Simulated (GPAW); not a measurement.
Crystal: GaAs.

```
As Ga
1.0
     3.99359    0.00000    0.00000
    -1.99680    3.45855    0.00000
     0.00000    0.00000    6.58611
As Ga
2 2
Cartesian
  1.9968 1.1529 5.7564
  0.0000 2.3057 2.4633
  1.9968 1.1529 3.2929
  0.0000 2.3057 6.5860
```

Measurements of this composition are mostly on another form, of space group No. 216.

Program: GPAW 26.7.0. Alike in all runs: potentials or basis GPAW PAW data sets (gpaw-data 1.2.1), pw; cell as given.

Problem. Order these runs on this cell by their band gap on the k mesh, lowest first.
A. level HSE06; spin off; k mesh 3 × 3 × 2; cutoff (eV) 450; smearing fermi-dirac 0.05 eV; maxiter 60; mesh quality coarse
B. level PBE; spin off; k mesh 6 × 6 × 4; cutoff (eV) 450; smearing fermi-dirac 0.001 eV; response ecut 80 eV; maxiter 150; response k mesh 19 × 19 × 10; response bands 40; kernels ["RPA", "ALDA_X", "LR0.3"]; mesh quality not flagged
C. level MS2; spin SOC, no magnetisation; k mesh 6 × 6 × 3; cutoff (eV) 600; smearing fermi-dirac 0.05 eV; maxiter 150; mesh quality not flagged
D. level PBE0; spin off; k mesh 3 × 3 × 2; cutoff (eV) 450; smearing fermi-dirac 0.05 eV; maxiter 60; mesh quality coarse

Solution. B (0.53 eV), C (0.81 eV), A (1.36 eV), D (2.12 eV).

Caveats: some runs use coarse meshes; exact exchange converges slowly with the k mesh, and this mesh is small (some runs); the dielectric constant isn't converged in the k mesh (some runs); the gap is small at this level, which inflates the dielectric constant (some runs); the long-wavelength limit can be off by a per cent or two (some runs); an odd mesh through Γ misses points on the zone boundary, where band edges often lie (some runs); spin-orbit coupling was added after a scalar SCF, so levels and gaps hold it while energy, forces, pressure and moments don't (some runs).

A k mesh can miss the band edges, odd and even meshes differently.

Cost: 4 timed runs behind this (inputs of 4 atoms) needed 1.9 to 14 min of wall time each, on 1 to 4 threads or MPI ranks of Arm Neoverse V1 or Arm Neoverse V2. Among them: HSE06 single point, 1.9 min on 4 MPI ranks; PBE0 single point, 2.1 min on 4 MPI ranks; MS2 band structure, 4.9 min on one thread. Each time covers all that its run computed. The hosts were shared with other jobs.
